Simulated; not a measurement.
Ga2O3:

```
Ga O
1.0
     2.58793    1.46547    4.36517
    -2.35919    1.54186    4.21337
     0.18053   -3.38036    4.40910
Ga O
4 6
Direct
  0.32497 0.37031 0.35198
  0.14725 0.14440 0.13974
  0.64084 0.65814 0.63337
  0.84656 0.85934 0.85638
  0.55723 0.95958 0.24782
  0.24925 0.55421 0.94763
  0.95847 0.24755 0.54997
  0.44957 0.04090 0.75391
  0.74629 0.43623 0.08054
  0.07956 0.72935 0.43867
```

Base run:

```yaml
Program: an electronic-structure code
Functional: r2SCAN
Potentials_or_basis: built-in PAW
Cutoff: "500 eV (not typed: the program's choice for these potentials)"
k_mesh: 7 × 7 × 6
Occupations: fermi-dirac, width 0.05 eV
Spin: no spin polarisation
```

Its results: band gap on the k mesh 2.04 eV, indirect (least direct gap 2.09 eV); pressure -9.3 GPa; largest force 4.845 eV/Å.

Q: The run is repeated on the same cell with these changes: functional from r2SCAN to PBE; cutoff from 500 eV (not typed: the program's choice for these potentials) to 250 eV. What comes out?

A: Band gap on the k mesh 1.30 eV, indirect (least direct gap 1.35 eV); pressure -0.3 GPa; largest force 5.494 eV/Å.

r2SCAN gives the wider gap, since meta-GGAs in the generalised Kohn-Sham scheme recover part of the derivative discontinuity.

Caveats: forces of over 1 eV/Å show positions far from the minimum, so gaps and moduli don't describe the material at rest; the PAW data sets come from PBE, with cores solved anew for the run's functional, which leaves a small shift of forces and pressure (some runs); odd divisions of the mesh miss points on the zone boundary, where band edges often lie, so the gap on the mesh can be too wide (some runs); the pressure holds a Pulay correction of +125.5 GPa for the finite cutoff (some runs); the cutoff lies under the one recommended for these potentials (some runs).

Wall times with 10 atoms in the input: PBE single point, 20 s; r2SCAN band structure, 77 s. They ran on 4 threads of Arm Neoverse V2. Launch command: `dft run input.yaml --threads 4 --pin off --max-ram 11264MiB --backend cpu --events-out ev --progress --plain --runs-dir out`. This isn't a like-for-like benchmark. The hosts were shared, so the times are rough. The program was a development build.
